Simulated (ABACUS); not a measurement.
# BeSe: band structure with PBE

Crystal: BeSe.

```
Se Be
1.0
     3.58503    0.00000    0.00000
     1.79252    3.10473    0.00000
     1.79252    1.03491    2.92717
Se Be
1 1
Cartesian
  5.3775 3.1047 2.1954
  0.0000 0.0000 0.0000
```

```json
{
  "Program": "ABACUS 3.10.1",
  "Task": "band structure",
  "Functional": "PBE",
  "Potentials or basis": "PseudoDojo NC FR 0.4 PBE standard",
  "Cutoff": "1361 eV",
  "Density cutoff": "5442 eV",
  "Basis": "DZP LCAO (the cutoffs set its grid)",
  "Occupations": "fermi-dirac, width 0.05 eV",
  "Spin": "spin-orbit coupling, no magnetisation",
  "Radial cutoff of the potentials (pseudo_rcut)": "7 bohr",
  "Orbital files": "Se Se_confined-atom_7au_2s2p2d.orb, Be Be_confined-atom_7au_3s1p.orb",
  "Density": "read from an earlier self-consistent run",
  "Path": "G-X-W-K-G-L-U-W-L-K, U-X",
  "Points for each segment of the path": "10",
  "SCF threshold on the density": "1e-07",
  "Max SCF steps": "100",
  "Eigensolver": "genelpa",
  "Mixing": "broyden",
  "Mixing share": "0.4",
  "Symmetry key": "-1",
  "Bands": "40"
}
```

The band gap along the path is 2.93 eV, indirect (least direct gap 4.71 eV).

Levels at the corners of the path, in eV from the Fermi level:
| point | band 17 | band 18 | band 19 | band 20 | band 21 | band 22 | band 23 | band 24 |
| --- | --- | --- | --- | --- | --- | --- | --- | --- |
| Γ | -1.43 | -1.43 | -1.43 | -1.43 | 3.33 | 3.33 | 3.33 | 3.33 |
| X | -4.58 | -4.58 | -4.38 | -4.38 | 1.50 | 1.50 | 2.61 | 2.61 |
| W | -5.77 | -5.57 | -5.17 | -5.16 | 5.31 | 5.31 | 6.01 | 6.02 |
| K | -5.99 | -5.87 | -4.00 | -3.99 | 2.47 | 2.48 | 5.62 | 5.68 |
| Γ | -1.43 | -1.43 | -1.43 | -1.43 | 3.33 | 3.33 | 3.33 | 3.33 |
| L | -2.88 | -2.88 | -2.63 | -2.63 | 2.90 | 2.90 | 4.44 | 4.44 |
| U | -5.99 | -5.87 | -4.00 | -3.99 | 2.47 | 2.48 | 5.62 | 5.68 |
| W | -5.77 | -5.57 | -5.17 | -5.16 | 5.31 | 5.31 | 6.01 | 6.02 |
| L | -2.88 | -2.88 | -2.63 | -2.63 | 2.90 | 2.90 | 4.44 | 4.44 |
| K | -5.99 | -5.87 | -4.00 | -3.99 | 2.47 | 2.48 | 5.62 | 5.68 |
| U | -5.99 | -5.87 | -4.00 | -3.99 | 2.47 | 2.48 | 5.62 | 5.68 |
| X | -4.58 | -4.58 | -4.38 | -4.38 | 1.50 | 1.50 | 2.61 | 2.61 |

Run time: 0.93 s on 4 MPI ranks on Intel(R) Xeon(R) 6975P-C (Granite Rapids), on a shared host, peak memory 0.4 GiB a rank.

Caveat: the atomic orbitals were generated for these runs and aren't a published set; the density is read from an earlier self-consistent run, whose mesh may be coarse; the basis of atomic orbitals isn't converged, which shifts pressures, moduli and gaps.
